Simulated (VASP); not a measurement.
# TaN (P6_3mc) in VASP: single point with LDA+U

Aim: the single point of TaN with LDA+U.

Program: VASP 6.6.1. These are calculated values, not measurements. Logs are shortened: lines on timing, memory, paths and dates and some standing lists are left out, and cuts for length are marked.

### Step 1. The crystal as given

Symmetry: P6_3mc, No. 186, hexagonal system. Conventional cell: a = 3.050 Å, b = 3.050 Å, c = 4.940 Å, α = 90.00°, β = 90.00°, γ = 120.00°. Ta (site symmetry 3m) has 4 N at 1.85 to 1.90 Å as nearest neighbours. N (site symmetry 3m) has 4 Ta at 1.85 to 1.90 Å as nearest neighbours.

### Step 2. Single point, LDA+U, collinear spin, typed start

File INCAR:

```
SYSTEM = TaN
ALGO     = Fast           ! electronic algorithm
EDIFF    = 1E-7           ! SCF threshold, eV
ENCUT    = 520            ! plane-wave cutoff, eV
ISIF     = 2              ! what is computed and relaxed
ISMEAR   = 0              ! smearing method
ISPIN    = 2              ! spin polarisation
LASPH    = .True.         ! aspherical terms in the spheres
LCHARG   = .False.        ! write CHGCAR
LDAU     = .True.         ! DFT+U
LDAUJ    = 0.5 0        
LDAUL    = 2 -1           ! shell
LDAUPRINT= 1            
LDAUTYPE = 1            
LDAUU    = 6 0            ! U, eV
LMAXMIX  = 4              ! l up to which the mixer works
LORBIT   = 11             ! projections on sites
LREAL    = .False.        ! projectors in reciprocal space
LWAVE    = .False.        ! write WAVECAR
MAGMOM   = 2 2 2 2 0 0 0 0 ! initial moments
NBANDS   = 46             ! bands
NELM     = 150            ! most SCF steps
PREC     = Accurate       ! precision mode
SIGMA    = 0.05           ! smearing width, eV
```

File KPOINTS:

```
k-points
0
Gamma
  7 7 2
  0 0 0
```

File POSCAR:

```
TaN
1.0
    3.0500020400      0.0000000000      0.0000000000
   -1.5250010200      2.6413792500      0.0000000000
    0.0000000000      0.0000000000      9.8800030600
Ta N
4 4
Direct
    0.3333333333      0.6666666667      0.0000000000
    0.6666666667      0.3333333333      0.2500000000
    0.3333333333      0.6666666667      0.5000000000
    0.6666666667      0.3333333333      0.7500000000
    0.3333333333      0.6666666667      0.1925000000
    0.6666666667      0.3333333333      0.4425000000
    0.3333333333      0.6666666667      0.6925000000
    0.6666666667      0.3333333333      0.9425000000
```

Potentials or basis: VASP PAW LDA potentials, release 64 (Ta_pv, N).

The run is started by

```bash
$ cat potpaw_LDA.64/Ta_pv/POTCAR potpaw_LDA.64/N/POTCAR > POTCAR
$ mpirun -np 1 vasp_std > vasp.out
```

OUTCAR:

```text
SYSTEM = TaN
   EDIFF = 1E-7
   ENCUT = 520
   ISIF = 2
   ISMEAR = 0
   ISPIN = 2
   LASPH = .True.
   LORBIT = 11
   LREAL = .False.
   NELM = 150
   PREC = Accurate

 ion  position               nearest neighbor table
   1  0.333  0.667  0.000-   8 1.85   8 1.85   8 1.85   5 1.90   4 3.03   2 3.03   4 3.03   2 3.03
                             2 3.03   4 3.03
   2  0.667  0.333  0.250-   5 1.85   5 1.85   5 1.85   6 1.90   1 3.03   3 3.03   3 3.03   1 3.03
                             3 3.03   1 3.03
   3  0.333  0.667  0.500-   6 1.85   6 1.85   6 1.85   7 1.90   4 3.03   2 3.03   4 3.03   2 3.03
                             2 3.03   4 3.03
   4  0.667  0.333  0.750-   7 1.85   7 1.85   7 1.85   8 1.90   1 3.03   3 3.03   3 3.03   1 3.03
                             3 3.03   1 3.03
   5  0.333  0.667  0.193-   2 1.85   2 1.85   2 1.85   1 1.90
   6  0.667  0.333  0.443-   3 1.85   3 1.85   3 1.85   2 1.90
   7  0.333  0.667  0.693-   4 1.85   4 1.85   4 1.85   3 1.90
   8  0.667  0.333  0.943-   1 1.85   1 1.85   1 1.85   4 1.90
[... 7 lines left out ...]
 A1 = (   3.0500020400,   0.0000000000,   0.0000000000)
 A2 = (  -1.5250010200,   2.6413792500,   0.0000000000)
 A3 = (   0.0000000000,   0.0000000000,   9.8800030600)

Analysis of symmetry for initial positions (statically):
=====================================================================
 Subroutine PRICEL returns following result:

  LATTYP: Found a hexagonal cell.
 ALAT       =     3.0500020400
 C/A-ratio  =     1.6196715495
[... 12 lines left out ...]
 Subroutine GETGRP returns: Found 12 space group operations
 (whereof  6 operations were pure point group operations)
 out of a pool of 24 trial point group operations.

The static configuration has the point symmetry C_3v.
 The point group associated with its full space group is C_6v.

Analysis of symmetry for dynamics (positions and initial velocities):
=====================================================================
 Subroutine PRICEL returns following result:

  LATTYP: Found a hexagonal cell.
 ALAT       =     3.0500020400
 C/A-ratio  =     1.6196715495
[... 12 lines left out ...]
 Subroutine GETGRP returns: Found 12 space group operations
 (whereof  6 operations were pure point group operations)
 out of a pool of 24 trial point group operations.

The dynamic configuration has the point symmetry C_3v.
 The point group associated with its full space group is C_6v.

Analysis of structural, dynamic, and magnetic symmetry:
=====================================================================
 Subroutine PRICEL returns following result:

  LATTYP: Found a hexagonal cell.
 ALAT       =     3.0500020400
[... 298 lines left out ...]
  free energy    TOTEN  =       -63.28950042 eV

  energy without entropy =      -63.28591123  energy(sigma->0) =      -63.28770583

 E-fermi :  10.3018     XC(G=0): -13.7885

 val. band max:       10.1826015782   @ k =   0.1429   0.0000   0.5000
 cond. band min:      10.3100232916   @ k =   0.1429   0.1429   0.0000
 fundamental gap:      0.1274217134
 Fermi energy:        10.3018133065

 spin component 1

 k-point     1 :       0.0000    0.0000    0.0000
  band No.  band energies     occupation
      1     -26.6179      1.00000
      2     -25.9938      1.00000
      3     -25.9938      1.00000
      4     -25.5195      1.00000
      5     -25.5195      1.00000
      6     -25.4253      1.00000
[... 741 lines left out ...]
     43      16.9172      0.00000
     44      16.9182      0.00000
 Fermi energy:        10.3018133065

 spin component 2

 k-point     1 :       0.0000    0.0000    0.0000
  band No.  band energies     occupation
      1     -26.6179      1.00000
      2     -25.9938      1.00000
      3     -25.9938      1.00000
      4     -25.5195      1.00000
      5     -25.5195      1.00000
      6     -25.4253      1.00000
[... 741 lines left out ...]
     43      16.9181      0.00000
     44      16.9210      0.00000
 [bands above 44 left out]

------------------------ aborting loop because EDIFF is reached ----------------------------------------

  FORCE on cell =-STRESS in cart. coord.  units (eV):
  Direction    XX          YY          ZZ          XY          YZ          ZX
  --------------------------------------------------------------------------------------
  -------------------------------------------------------------------------------------
  Total       75.1791136     75.1791137     65.2806405      0.0000000      0.0000000      0.0000000
  in kB     1513.2818131   1513.2818151   1314.0352595      0.0000000      0.0000000      0.0000000
  external PRESSURE =    1446.8662959 kB  Pullay stress =       0.0000000 kB

 VOLUME and BASIS-vectors are now :
 -----------------------------------------------------------------------------
  energy-cutoff  :      520.00
  volume of cell :       79.60
      direct lattice vectors                 reciprocal lattice vectors
     3.050002040  0.000000000  0.000000000     0.327868633  0.189295043  0.000000000
    -1.525001020  2.641379250  0.000000000     0.000000000  0.378590087  0.000000000
     0.000000000  0.000000000  9.880003060     0.000000000  0.000000000  0.101214544

 POSITION                                       TOTAL-FORCE (eV/Angst)
 -----------------------------------------------------------------------------------
     -0.00000      1.76092      0.00000        -0.000000      0.000000      2.413209
      1.52500      0.88046      2.47000         0.000000     -0.000000      2.413209
     -0.00000      1.76092      4.94000        -0.000000      0.000000      2.413209
      1.52500      0.88046      7.41000         0.000000     -0.000000      2.413209
     -0.00000      1.76092      1.90190         0.000000      0.000000     -2.413209
      1.52500      0.88046      4.37190        -0.000000     -0.000000     -2.413209
     -0.00000      1.76092      6.84190        -0.000000      0.000000     -2.413209
      1.52500      0.88046      9.31190         0.000000     -0.000000     -2.413209
 -----------------------------------------------------------------------------------
    total drift:                               -0.000000      0.000000      0.000988

  FREE ENERGIE OF THE ION-ELECTRON SYSTEM (eV)
  ---------------------------------------------------
  free  energy   TOTEN  =       -63.2895004212 eV

  energy  without entropy=      -63.2859112291  energy(sigma->0) =      -63.28770583

 total charge

# of ion       s       p       d       tot
------------------------------------------
    1        0.418   6.436   2.848   9.702
    2        0.418   6.436   2.848   9.702
    3        0.418   6.436   2.848   9.702
    4        0.418   6.436   2.848   9.702
    5        1.287   2.769   0.000   4.056
    6        1.287   2.769   0.000   4.056
    7        1.287   2.769   0.000   4.056
    8        1.287   2.769   0.000   4.056
--------------------------------------------------
tot          6.817  36.820  11.392  55.029

 magnetization (x)

# of ion       s       p       d       tot
------------------------------------------
    1       -0.000   0.000   0.000   0.000
    2       -0.000   0.000   0.000   0.000
    3       -0.000   0.000   0.000   0.000
    4       -0.000   0.000   0.000   0.000
    5        0.000   0.000   0.000   0.000
    6        0.000   0.000   0.000   0.000
    7        0.000   0.000   0.000   0.000
    8        0.000   0.000   0.000   0.000
--------------------------------------------------
tot         -0.000   0.000   0.000   0.000
```

OSZICAR:

```text
N       E                     dE             d eps       ncg     rms          rms(c)
DAV:   1     0.691567638986E+03    0.69157E+03   -0.34880E+04  2944   0.150E+03
DAV:   2    -0.295850658606E+02   -0.72115E+03   -0.68698E+03  3252   0.463E+02
DAV:   3    -0.784215645765E+02   -0.48836E+02   -0.47550E+02  3544   0.118E+02
DAV:   4    -0.791684607430E+02   -0.74690E+00   -0.74171E+00  3544   0.143E+01
DAV:   5    -0.791779858038E+02   -0.95251E-02   -0.95160E-02  3586   0.143E+00    0.843E+01
RMM:   6    -0.620061961011E+02    0.17172E+02   -0.58437E+01  3339   0.274E+01    0.366E+01
RMM:   7    -0.632620804011E+02   -0.12559E+01   -0.68620E+00  3796   0.955E+00    0.159E+01
RMM:   8    -0.632827390530E+02   -0.20659E-01   -0.89174E-01  3702   0.360E+00    0.592E+00
RMM:   9    -0.632677721071E+02    0.14967E-01   -0.17332E-01  3915   0.174E+00    0.792E-01
RMM:  10    -0.632833918518E+02   -0.15620E-01   -0.41375E-02  3870   0.798E-01    0.372E-01
RMM:  11    -0.632890167493E+02   -0.56249E-02   -0.12977E-02  3899   0.493E-01    0.262E-01
RMM:  12    -0.632897584986E+02   -0.74175E-03   -0.27012E-03  3844   0.241E-01    0.167E-01
RMM:  13    -0.632894695347E+02    0.28896E-03   -0.69736E-04  3827   0.132E-01    0.534E-02
RMM:  14    -0.632894883060E+02   -0.18771E-04   -0.18089E-04  3969   0.568E-02    0.275E-02
RMM:  15    -0.632894992127E+02   -0.10907E-04   -0.53922E-05  4004   0.306E-02    0.118E-02
RMM:  16    -0.632895005329E+02   -0.13202E-05   -0.87074E-06  4128   0.125E-02    0.554E-03
RMM:  17    -0.632895004604E+02    0.72503E-07   -0.16878E-06  3632   0.614E-03    0.285E-03
RMM:  18    -0.632895004212E+02    0.39177E-07   -0.37026E-07  2969   0.285E-03
   1 F= -.63289500E+02 E0= -.63287706E+02  d E =-.358919E-02  mag=     0.0000
```

Run time: 86 s. Hardware: 1 thread of Intel Xeon Platinum 8488C (Sapphire Rapids), shared host; peak memory 0.23 GiB.

What came out:

```
Free energy                                           : -63.2895 eV
Pressure                                              : 144.7 GPa
Largest force                                         : 2.413 eV/Å
Band gap on the k mesh                                : none (metal or under the smearing width)
Net moment                                            : 0.00 μB per cell
Valence electrons inside the program's atomic spheres : Ta 9.70; N 4.06
```

Forces in eV/Å, atoms in the order of the input:
```
Ta   0.000  0.000  2.413
Ta   0.000  0.000  2.413
Ta   0.000  0.000  2.413
Ta   0.000  0.000  2.413
N    0.000  0.000 -2.413
N    0.000  0.000 -2.413
N    0.000  0.000 -2.413
N    0.000  0.000 -2.413
```

Eigenvalues of the final occupation matrices:
```csv
site,spin,trace,eigenvalues
site 1 d,1,1.46,0.21 0.21 0.34 0.36 0.36
site 1 d,2,1.46,0.21 0.21 0.34 0.36 0.36
site 2 d,1,1.46,0.21 0.21 0.34 0.36 0.36
site 2 d,2,1.46,0.21 0.21 0.34 0.36 0.36
site 3 d,1,1.46,0.21 0.21 0.34 0.36 0.36
site 3 d,2,1.46,0.21 0.21 0.34 0.36 0.36
site 4 d,1,1.46,0.21 0.21 0.34 0.36 0.36
site 4 d,2,1.46,0.21 0.21 0.34 0.36 0.36
```

Caveat: the pressure on the cell as given is tens of GPa; forces of over 1 eV/Å show positions far from the minimum, so gaps and moduli don't describe the material at rest.
